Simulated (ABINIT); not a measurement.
TaRu in ABINIT: the effect of functional

The system is TaRu.

```
Ta Ru
1.0
     3.05300    0.00000    0.00000
     0.00000    3.05300    0.00000
     0.00000    0.00000    3.38900
Ta Ru
1 1
Direct
  0.50000 0.50000 0.50000
  0.00000 0.00000 0.00000
```

Alike in all runs:

- Program: ABINIT 10.8.3 (patched build)
- Task: single point
- Potentials or basis: JTH PAW PBE v2.0
- Cutoff: 626 eV
- k mesh: 9 × 9 × 8
- Occupations: fermi-dirac, width 0.05 eV
- Spin: no spin polarisation

```tsv
functional	pressure (GPa)
PBE	3.0
LDA	-10.1
PBEsol	-5.0
RPBE	?
BLYP	12.7
AM05	-6.3
r2SCAN	-0.6
SCAN	-5.6
revPBE	5.6
PW91	3.1
WC	-3.5
```

Problem. What does the run with functional RPBE give?

Solution. Pressure 6.7 GPa.

Caveats: the PAW data sets were made with another functional, which shifts forces and pressure a little (some runs).

Time and hardware: 11 timed runs behind this (inputs of 2 atoms) took 56 s to 5.3 min of wall time each (median 69 s), on one thread of Intel Xeon Platinum 8488C (Sapphire Rapids). The hosts were shared with other jobs, which can slow a run.
